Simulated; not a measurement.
# Equilibrium volume of HfTc by functional

```cif
data_structure
_symmetry_space_group_name_H-M 'Pm-3m'
_symmetry_Int_Tables_number 221
_cell_length_a 3.2700
_cell_length_b 3.2700
_cell_length_c 3.2700
_cell_angle_alpha 90.000
_cell_angle_beta 90.000
_cell_angle_gamma 90.000
_cell_volume 34.97
loop_
_atom_site_label
_atom_site_type_symbol
_atom_site_symmetry_multiplicity
_atom_site_Wyckoff_symbol
_atom_site_fract_x
_atom_site_fract_y
_atom_site_fract_z
_atom_site_occupancy
Hf1 Hf 1 a 0.00000 0.00000 0.00000 1
Tc1 Tc 1 b 0.50000 0.50000 0.50000 1
```

The runs use the primitive cell with vectors (3.270, 0.000, 0.000), (0.000, 3.270, 0.000), (0.000, 0.000, 3.270) Å, to which the k mesh refers.

The cell is COD entry 1523439, as deposited and not checked against the literature; nothing was relaxed.

Spin polarisation is left out, and whether a magnetic state lies lower isn't shown here.

No spin–orbit coupling, which matters for the heavy atoms here.

All-electron LAPW, scalar-relativistic.

Settings: a Γ-centred 13×13×13 k mesh, Fermi–Dirac smearing of 0.05 eV, basis error target 0.5 meV/atom, no spin polarisation.

With PBE, a Birch–Murnaghan fit over five volumes gives V0 = 17.44 Å³/atom, B0 = 186.3 GPa and B0′ = 4.03. At the listed cell (17.48 Å³/atom) the functionals give these pressures:

| functional | P (GPa) |
| --- | --- |
| PBE | -0.50 |
| LDA | -12.19 |
| PBEsol | -7.38 |
| r²SCAN | -3.51 |

Problem. Taking the stiffness at this cell, B = B0 + B0′P = 184.3 GPa, to hold for all functionals, estimate each one's zero-pressure volume for this shape.

Solution. Murnaghan's form from the cell, V0 = V (1 − B0′P/B)^(−1/B0′), gives LDA 16.49, PBEsol 16.85, r²SCAN 17.16 Å³/atom, against 17.44 for PBE; in length, LDA -1.8 %, PBEsol -1.1 %, r²SCAN -0.5 % from PBE. Each functional's own stiffness differs, by 20 to 30 % at times, and the shifts of volume are uncertain by as much.

Cost: 8 timed runs behind this (inputs of 2 atoms) needed 45 to 79 s of wall time each (median 56 s), on one thread of AMD EPYC 7R43 (Zen 3) or Arm Neoverse V1. Launch command: `dft run input.yaml --threads 1 --pin off --max-ram 2048MiB --backend cpu --events-out ev --progress --plain --runs-dir out`. The hosts were shared, so the times are rough. The program was a development build.
